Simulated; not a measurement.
InGaP2 (R3m), symmetry broken, then relaxed

Theory: DFT PBEsol, scalar-relativistic, plane waves, PAW. Cutoff 420 eV, Γ-centred 6×6×4 k-points, Gaussian smearing of 0.05 eV. No spin polarisation. Energies are free energies at this smearing, counted from the undisturbed cell; pressure is positive in compression.

The undisturbed cell (relaxed at this level; it needn't be the usual structure):

```
In Ga P
1.0
     3.99900   -6.92647    0.00000
    -3.99900   -6.92647    0.00000
     0.00000   -4.61765   -6.56187
In Ga P
4 4 8
Cartesian
  0.0000 -2.3088 -3.2669
  1.9995 -5.7721 -3.2669
  -1.9995 -5.7721 -3.2669
  0.0000 -9.2353 -3.2669
  0.0000 -11.5441 -6.5606
  -1.9995 -8.0809 -6.5606
  1.9995 -8.0809 -6.5606
  0.0000 -4.6176 -6.5606
  0.0000 -11.5441 -4.2121
  -1.9995 -8.0809 -4.2121
  1.9995 -8.0809 -4.2121
  0.0000 -4.6176 -4.2121
  0.0000 -2.3088 -0.7246
  1.9995 -5.7721 -0.7246
  -1.9995 -5.7721 -0.7246
  0.0000 -9.2353 -0.7246
```

The atoms are displaced (Å, in the unstrained cell):

```
atom ux uy uz
 In1   0.029  -0.026   0.182
 In2   0.110  -0.110  -0.013
 In3  -0.019  -0.022   0.038
 In4   0.001  -0.048   0.097
 Ga5  -0.128   0.105   0.016
 Ga6   0.049  -0.135  -0.068
 Ga7   0.063   0.088  -0.074
 Ga8   0.083   0.145  -0.014
  P9  -0.045   0.168  -0.118
 P10  -0.106  -0.053  -0.086
 P11   0.019  -0.015  -0.012
 P12   0.098   0.133   0.017
 P13   0.010  -0.026   0.084
 P14  -0.059  -0.128  -0.028
 P15  -0.111  -0.048  -0.066
 P16   0.006  -0.029   0.045
```

The cell is strained by (0.0347, -0.0487, -0.0136, 0.0762, -0.0024, 0.1046) (xx, yy, zz, yz, xz, xy; engineering shear). Cell and atoms are then relaxed.

**Question.** Does the relaxation return to the undisturbed structure?

**Answer.** Yes (up to a choice of domain or origin): same space group and volume, and an energy 0.0 meV/atom from it. The disturbance itself cost 149.4 meV/atom. The final space group reads R3m (tolerance 0.05 Å) and the volume changes by -0.02 %.

Final structure:

```
CELL_PARAMETERS angstrom
3.99888 -6.92504 -0.00141
-3.99929 -6.92519 -0.00155
-0.00018 -4.61816 -6.56246
ATOMIC_POSITIONS crystal
In 0.00072 0.00071 0.49785
In 0.50072 0.00072 0.49784
In 0.00072 0.50071 0.49785
In 0.50071 0.50072 0.49785
Ga 0.50007 0.50006 0.99981
Ga 0.00006 0.50007 0.99982
Ga 0.50007 0.00007 0.99982
Ga 0.00007 0.00007 0.99982
P 0.61935 0.61936 0.64192
P 0.11935 0.61936 0.64192
P 0.61935 0.11936 0.64192
P 0.11936 0.11935 0.64192
P 0.12986 0.12987 0.11042
P 0.62986 0.12986 0.11042
P 0.12986 0.62986 0.11042
P 0.62985 0.62987 0.11042
```

The relaxation, step by step (energy from the first step; small jumps at an unchanged geometry come where the plane waves are selected anew for the new cell):

```tsv
step	ΔE (meV/atom)	largest force component (eV/Å)	pressure (GPa)
1	0.0	2.215	3.06
2	-123.7	0.717	1.18
3	-147.5	0.171	0.13
4	-148.6	0.010	0.00
5	-148.6	0.001	0.00
6	-149.4	0.001	0.04
7	-149.4	0.001	0.01
8	-149.4	0.001	0.01
```

Frames along the relaxation (Å, eV/Å):

```xyz
16
Lattice="3.776 -6.380 -0.268 -4.500 -6.798 -0.259 -0.234 -4.642 -6.648" Properties=species:S:1:pos:R:3:forces:R:3 pbc="T T T" step=1
In   -0.089   -2.337   -3.132    0.282    0.754   -0.811
In    1.879   -5.610   -3.462    0.223    1.171   -0.023
In   -2.388   -5.740   -3.403    0.722    0.249   -2.215
In   -0.481   -8.952   -3.480    0.175    1.590   -0.559
Ga   -0.723  -11.138   -6.891    1.125   -0.953   -1.127
Ga   -2.439   -8.170   -6.849    0.013    0.901    0.458
Ga    1.724   -7.748   -6.852    0.093   -1.310    0.459
Ga   -0.140   -4.501   -6.656   -1.477   -1.080    0.755
P    -0.637  -10.989   -4.704   -0.076   -1.574    1.476
P    -2.599   -8.011   -4.546    0.352    0.287    1.011
P     1.670   -7.757   -4.477   -0.715   -1.057   -0.268
P    -0.128   -4.420   -4.309   -1.018   -1.571   -0.144
P    -0.111   -2.245   -0.721   -0.356    0.603    0.588
P     1.700   -5.540   -0.969    0.231    1.070    0.220
P    -2.488   -5.677   -0.999    0.447    0.383    0.025
P    -0.477   -8.838   -1.023   -0.021    0.536    0.156
16
Lattice="3.942 -6.676 -0.195 -4.192 -6.813 -0.215 -0.094 -4.692 -6.657" Properties=species:S:1:pos:R:3:forces:R:3 pbc="T T T" step=2
In   -0.032   -2.362   -3.200   -0.083    0.209   -0.256
In    1.993   -5.739   -3.446    0.013    0.180   -0.022
In   -2.087   -5.732   -3.517   -0.652   -0.182   -0.028
In   -0.174   -9.054   -3.480   -0.214    0.053   -0.131
Ga   -0.298  -11.397   -6.847    0.447   -0.282   -0.577
Ga   -2.178   -8.181   -6.777    0.102    0.341    0.033
Ga    1.916   -8.019   -6.782    0.044   -0.474    0.135
Ga   -0.070   -4.607   -6.616   -0.518   -0.559   -0.022
P    -0.230  -11.297   -4.580    0.040   -0.271    0.717
P    -2.247   -8.039   -4.449    0.128   -0.111    0.198
P     1.864   -8.010   -4.423    0.281   -0.050   -0.066
P    -0.077   -4.606   -4.275    0.515    0.113   -0.249
P    -0.015   -2.270   -0.704   -0.372    0.246    0.072
P     1.897   -5.643   -0.925    0.023    0.332    0.228
P    -2.204   -5.708   -0.977    0.286    0.283   -0.043
P    -0.153   -9.016   -0.965   -0.041    0.169    0.009
16
Lattice="3.998 -6.917 -0.007 -4.003 -6.919 -0.007 -0.001 -4.618 -6.567" Properties=species:S:1:pos:R:3:forces:R:3 pbc="T T T" step=4
In   -0.001   -2.310   -3.266    0.002    0.001   -0.004
In    2.000   -5.770   -3.273    0.000    0.003    0.000
In   -2.003   -5.766   -3.275    0.000   -0.002    0.001
In   -0.006   -9.225   -3.276    0.003   -0.002   -0.001
Ga   -0.004  -11.536   -6.573    0.000    0.000    0.004
Ga   -2.002   -8.080   -6.570   -0.001    0.003    0.005
Ga    2.000   -8.078   -6.569   -0.001   -0.001    0.005
Ga    0.000   -4.618   -6.565    0.001   -0.004    0.003
P    -0.006  -11.532   -4.224    0.002   -0.003   -0.008
P    -2.007   -8.074   -4.221    0.002   -0.001   -0.007
P     1.997   -8.077   -4.220    0.001    0.002   -0.008
P     0.000   -4.616   -4.216   -0.003   -0.001   -0.010
P     0.001   -2.307   -0.725   -0.004    0.001    0.002
P     1.999   -5.766   -0.731    0.000    0.002    0.005
P    -2.003   -5.767   -0.733    0.000    0.002    0.008
P    -0.002   -9.225   -0.734   -0.002    0.000    0.004
16
Lattice="3.997 -6.917 -0.007 -4.004 -6.921 -0.007 -0.002 -4.619 -6.566" Properties=species:S:1:pos:R:3:forces:R:3 pbc="T T T" step=5
In    0.000   -2.310   -3.268    0.000    0.000    0.000
In    1.998   -5.769   -3.272    0.000    0.000    0.000
In   -2.002   -5.770   -3.272    0.000    0.000    0.000
In   -0.004   -9.229   -3.275    0.000    0.000    0.000
Ga   -0.005  -11.539   -6.571    0.000    0.000    0.000
Ga   -2.004   -8.080   -6.568    0.000    0.000    0.000
Ga    1.997   -8.078   -6.568    0.000    0.000    0.000
Ga   -0.002   -4.619   -6.564    0.000    0.000    0.000
P    -0.006  -11.536   -4.223    0.000    0.000    0.000
P    -2.005   -8.077   -4.220    0.000    0.000    0.000
P     1.996   -8.076   -4.220    0.000    0.000    0.000
P    -0.002   -4.617   -4.216    0.000    0.000    0.000
P    -0.001   -2.307   -0.727    0.000    0.000   -0.001
P     1.997   -5.766   -0.730    0.000    0.000   -0.001
P    -2.004   -5.768   -0.730    0.000    0.000    0.000
P    -0.005   -9.226   -0.733    0.000    0.000   -0.001
16
Lattice="3.999 -6.925 -0.001 -3.999 -6.925 -0.002 0.000 -4.618 -6.562" Properties=species:S:1:pos:R:3:forces:R:3 pbc="T T T" step=7
In    0.000   -2.309   -3.267    0.000    0.000    0.000
In    1.999   -5.772   -3.268    0.000    0.000    0.000
In   -2.000   -5.772   -3.268    0.000    0.000    0.001
In    0.000   -9.234   -3.269    0.000    0.000    0.000
Ga    0.000  -11.543   -6.563    0.000    0.000    0.000
Ga   -2.000   -8.081   -6.562    0.000    0.000    0.000
Ga    1.999   -8.081   -6.562    0.000    0.000    0.000
Ga    0.000   -4.618   -6.561    0.000    0.000    0.000
P     0.000  -11.543   -4.214    0.000    0.000    0.000
P    -2.000   -8.080   -4.214    0.000    0.000    0.000
P     1.999   -8.080   -4.214    0.000    0.000    0.000
P     0.000   -4.618   -4.213    0.000    0.000    0.000
P     0.000   -2.309   -0.725    0.000    0.000    0.000
P     1.999   -5.771   -0.726    0.000    0.000    0.000
P    -2.000   -5.771   -0.726    0.000    0.000    0.000
P     0.000   -9.234   -0.727    0.000    0.000    0.000
16
Lattice="3.999 -6.925 -0.001 -3.999 -6.925 -0.002 0.000 -4.618 -6.562" Properties=species:S:1:pos:R:3:forces:R:3 pbc="T T T" step=8
In    0.000   -2.309   -3.267    0.000    0.000    0.000
In    1.999   -5.772   -3.268    0.000    0.000    0.000
In   -2.000   -5.772   -3.268    0.000    0.000    0.001
In    0.000   -9.234   -3.269    0.000    0.000    0.000
Ga    0.000  -11.543   -6.563    0.000    0.000    0.000
Ga   -2.000   -8.081   -6.562    0.000    0.000    0.000
Ga    1.999   -8.081   -6.562    0.000    0.000    0.000
Ga    0.000   -4.618   -6.561    0.000    0.000    0.000
P     0.000  -11.543   -4.214    0.000    0.000    0.000
P    -2.000   -8.080   -4.214    0.000    0.000    0.000
P     1.999   -8.080   -4.214    0.000    0.000    0.000
P     0.000   -4.618   -4.213    0.000    0.000    0.000
P     0.000   -2.309   -0.725    0.000    0.000    0.000
P     1.999   -5.771   -0.726    0.000    0.000    0.000
P    -2.000   -5.771   -0.726    0.000    0.000    0.000
P     0.000   -9.234   -0.727    0.000    0.000    0.000
```

Cost: 3 runs of about 19 core-minutes in all, on AMD EPYC 9R45 (Zen 5) (shared hosts).